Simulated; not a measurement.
Here is a calculation.

File input.yaml:

```yaml
crystal:
  lattice:
    - [6.40523845, 0.0, 0.0]
    - [0.0, 6.40523845, 0.0]
    - [0.0, 0.0, 4.18432545]
  atoms:
    - { symbol: Ca, position: [0.0, 0.0, 0.0] }
    - { symbol: Ca, position: [0.5, 0.5, 0.5] }
    - { symbol: Cl, position: [0.19679613, 0.80320387, 0.5] }
    - { symbol: Cl, position: [0.30320387, 0.30320387, 0.0] }
    - { symbol: Cl, position: [0.80320387, 0.19679613, 0.5] }
    - { symbol: Cl, position: [0.69679613, 0.69679613, 0.0] }
hamiltonian:
  xc: pbe
  pseudopotentials: { kind: paw }
kpoints:
  mp_grid: { grid: [4, 4, 7] }
scf:
  occupations: { method: fermi_dirac, width: 0.05 }
output:
  forces: true
  stress: true
  eigenvalues: true
  write_density: true
  write_potential: true
  elf: true
  volumetric_format: npy
relax:
  f_tol: 0.01
  max_steps: 40
  cell: { stress_tol: 0.05 }
```

Potentials or basis: built-in PAW.

The run is started by

```bash
$ dft run input.yaml --threads 2 --pin off --max-ram 5632MiB --backend cpu --events-out ev --progress --plain --runs-dir out
```

What does it give for the relaxed cell?

a = 6.453 Å, b = 6.453 Å, c = 4.200 Å, α = 90.00°, β = 90.00°, γ = 90.00°.

What does it give for the relaxed volume?

29.15 Å³/atom.

Forces in eV/Å, atoms in the order of the input:
```
Ca   0.000  0.000  0.000
Ca   0.000  0.000  0.000
Cl  -0.002  0.002  0.000
Cl   0.002  0.002  0.000
Cl   0.002 -0.002  0.000
Cl  -0.002 -0.002  0.000
```

Caveat: odd divisions of the mesh miss points on the zone boundary, where band edges often lie, so the gap on the mesh can be too wide; the plane-wave basis is chosen anew once the cell has moved, so the energies of steps on either side of that aren't comparable.

The PBE cell relaxation behind this (6 atoms in its input) took 55 s of wall time on 2 threads of Intel Xeon at 2.5 GHz (Skylake/Cascade Lake), with a peak memory of 0.49 GiB. The host was shared with other jobs. The program was a development build.
